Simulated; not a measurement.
A run of the program:

Contents of input.yaml:

```yaml
crystal:
  lattice:
    - [0.0, 2.75, 2.75]
    - [2.75, 0.0, 2.75]
    - [2.75, 2.75, 0.0]
  atoms:
    - { symbol: Ba, position: [0.0, 0.0, 0.0] }
    - { symbol: O, position: [0.5, 0.5, 0.5] }
hamiltonian:
  xc: r2scan50
  pseudopotentials: { kind: paw }
kpoints:
  mp_grid: { grid: [4, 4, 4] }
  band_path:
    path:
      - [[0.0, 0.0, 0.0], [0.5, 0.0, 0.5], [0.5, 0.25, 0.75], [0.375, 0.375, 0.75], [0.0, 0.0, 0.0], [0.5, 0.5, 0.5], [0.625, 0.25, 0.625], [0.5, 0.25, 0.75], [0.5, 0.5, 0.5], [0.375, 0.375, 0.75]]
      - [[0.625, 0.25, 0.625], [0.5, 0.0, 0.5]]
    npoints: 4
scf:
  occupations: { method: fermi_dirac, width: 0.05 }
  n_extra_bands: 6
output:
  forces: true
  stress: true
  eigenvalues: true
  fatbands: false
  write_density: true
  write_potential: true
  elf: true
  volumetric_format: npy
```

Potentials or basis: built-in PAW.

Command:

```bash
$ dft run input.yaml --threads 2 --pin off --max-ram 5632MiB --backend cpu --events-out ev --progress --plain --runs-dir out
```

Hardware: 2 threads of Arm Neoverse V1, with other jobs on the host.

Estimate the wall time of this run.

It took 90 s on 2 threads of Arm Neoverse V1, on a shared host, peak memory 0.74 GiB. Counts: scf iterations 17, plane waves 1067, k points 8, bands 14.
